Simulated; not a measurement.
SnPt, DFT, PBEsol, all-electron LAPW, scalar-relativistic, run on 1 thread of Intel(R) Xeon(R) Platinum 8488C (Sapphire Rapids) on a shared host.

The cell is COD entry 1537667, as deposited and not checked against the literature; nothing was relaxed. The listed cell was then made from it by scaling, straining or moving an atom.

Command: `dft run input.yaml --threads 1 --pin off --max-ram 4096MiB --backend cpu --events-out ev --progress --plain --runs-dir out`

```yaml
crystal:
  lattice:
    - [4.1014014761, 0.0205070074, 0.0205070074]
    - [-2.0329411488, 3.5416643657, 0.0075060857]
    - [0.0272025, 0.0272025, 5.4405]
  atoms:
    - { symbol: Sn, position: [0.3333333333, 0.6666666667, 0.25] }
    - { symbol: Sn, position: [0.6666666667, 0.3333333333, 0.75] }
    - { symbol: Pt, position: [0.0, 0.0, 0.0] }
    - { symbol: Pt, position: [0.0, 0.0, 0.5] }
kpoints:
  mp_grid: { grid: [9, 9, 6] }
  band_path:
    path:
      - [0.0, 0.0, 0.0]
      - [0.0, -0.5, 0.0]
      - [0.0, 0.0, 0.5]
      - [0.0, 0.0, 0.0]
      - [-0.5, 0.0, 0.0]
      - [-0.5, 0.5, -0.5]
      - [0.0, 0.0, 0.0]
      - [-0.5, 0.0, -0.5]
      - [-0.5, 0.5, 0.0]
    npoints: 5
scf:
  occupations: { method: fermi_dirac, width: 0.08 }
hamiltonian:
  xc: pbesol
  pseudopotentials: { kind: all_electron, lapw: { basis_error: 0.0005 } }
output:
  forces: true
  stress: true
  eigenvalues: true
```

Q: How large is the problem that the program sets up?

A: 244 irreducible k-points, 955 plane waves at Γ, 77 bands.

Q: Estimate the wall time and the peak memory.

A: 4.4 min of wall time for 7 SCF iterations, with a peak of 3 GiB. Times on shared machines scatter by tens of per cent.
